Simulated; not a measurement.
Free-standing chains of the atoms of TaC, named by their start (strip: triangular double chain, ladder: square double chain); atoms and period are relaxed, and energies count from relaxed bulk TaC (Fm-3m, 11.20 Å³/atom, gap on the mesh 0.00 eV).

All numbers below come from DFT PBE, scalar-relativistic, plane waves, PAW.

Cutoff 420 eV; k points 1×1×18 on the computed 2-atom cell (Γ-centred); Gaussian smearing, width 0.05 eV; collinear spin from starting moments 1.5 0.5 μB.

Start (zigzag chain):

```yaml
crystal:
  lattice:
    - [9.90000, 0.00000, 0.00000]
    - [0.00000, 9.30000, 0.00000]
    - [0.00000, 0.00000, 3.62491]
  atoms:
    - { symbol: Ta, position: [0.45423, 0.50000, 0.00000] }
    - { symbol: C, position: [0.54577, 0.50000, 0.50000] }
```

Problem. Relax it.

Solution. The free energy falls by 223 meV/atom.

* excess energy (eV per host atom): 3.464
* period (Å): 3.199
* gap on the mesh (eV): 0
* highest filled level or Fermi level under vacuum (eV): 4.54
* size of the moment (μB per cell): 0.54

Relaxed structure:
```yaml
crystal:
  lattice:
    - [9.90000, 0.00000, 0.00000]
    - [0.00000, 9.30000, 0.00000]
    - [0.00000, 0.00000, 3.19906]
  atoms:
    - { symbol: Ta, position: [0.44626, 0.50000, 0.00000] }
    - { symbol: C, position: [0.55374, 0.50000, 0.50000] }
```

Spin-orbit coupling is left out, which matters for the bands of heavy elements.

Each run keeps its start's symmetry and one magnetic start, so lower states can exist.

It took 110 s on 2 threads of Intel(R) Xeon(R) Platinum 8488C (Sapphire Rapids), on a shared host, peak memory 0.66 GiB.